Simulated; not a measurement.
Ag: Au on the Ag sites

These are results of DFT PBEsol, scalar-relativistic, plane waves, PAW, not measurements. Settings: 420 eV cutoff, 12×12×6 k-mesh, Gaussian smearing of 0.10 eV, no spin polarisation.

The relaxed crystal:

```
Ag
1.0
     3.22511    0.00000    3.22511
    -3.22511   -3.22511    0.00000
     3.22511   -3.22511   -3.22511
Ag
6
Direct
  0.33333 0.66667 0.83333
  0.33333 0.66667 0.33333
  0.00000 0.00000 0.50000
  0.66667 0.33333 0.66667
  0.00000 0.00000 0.00000
  0.66667 0.33333 0.16667
```

Au takes some of the 6 Ag sites (atoms counted from 1 in the order above); cell and atoms are relaxed within the symmetry of each ordered start. The mixing energy is per mixed site over the two end members in this structure and cell, which needn't be the stable phases, so a gain doesn't show that the mixture is stable. These are small ordered cells, not random alloys.

Spin–orbit coupling is left out, which can shift energies with elements as heavy as these.

(1) Give the relaxed cell with Au on sites 1 3 4 5 6.

## Answers

(1)
```xyz
6
Lattice="3.2493 0.0000 3.2493 -3.2493 -3.2493 0.0000 3.2166 -3.2166 -3.2166" Properties=species:S:1:pos:R:3 pbc="T T T"
Au    1.5974   -4.8467   -1.5974
Ag   -0.0109   -3.2384    0.0109
Au    1.6132   -1.6132   -1.6132
Au    3.2192   -3.2192    0.0301
Au    0.0083   -0.0083   -0.0083
Au    1.6143   -1.6143    1.6350
```
Mixing energy -23.9 meV/site, space group P-3m1 (164).

Cost: 8 runs of about 20 core-minutes in all, on Intel Xeon Platinum 8259CL (Skylake/Cascade Lake) (shared hosts).